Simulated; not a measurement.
**One geometry of WN2, one setting changed: set of potentials**

Method: DFT PBE, scalar-relativistic, plane waves. The atoms stay where they are, in a cell that isn't relaxed at these levels; pressure is positive in compression. Spin–orbit coupling is left out, which matters for the gaps of heavy elements.

```
CELL_PARAMETERS angstrom
2.92256 0.00000 0.00000
-1.46128 2.53101 0.00000
0.00000 0.00000 7.76140
ATOMIC_POSITIONS crystal
W 0.33333 0.66667 0.75000
W 0.66667 0.33333 0.25000
N 0.00000 0.00000 0.90959
N 0.00000 0.00000 0.09041
N 0.00000 0.00000 0.40959
N 0.00000 0.00000 0.59041
```

```
Γ-centred k-mesh : 12×12×4
occupation rule  : Gaussian smearing, 0.02 eV
spin treatment   : unpolarised
```

```csv
set of potentials,cutoff (eV),gap on mesh (eV),P (GPa),largest force (eV/Å)
PAW (default set),420,1.30,3.4,0.053
PAW (harder set),870,1.30,3.5,0.070
```

Task: What do the runs give for norm-conserving potentials?

Result: They give:

```
         set of potentials cutoff (eV) gap on mesh (eV) P (GPa) largest force (eV/Å)
norm-conserving potentials         1240              1.30      3.8                 0.062
```

Timing: 3 timed runs behind this (PBE single point; inputs of 6 atoms) took 5.2 to 22 s of wall time each, on one thread of Intel Xeon Platinum 8259CL (Skylake/Cascade Lake). The hosts were shared with other jobs. The program was a development build.
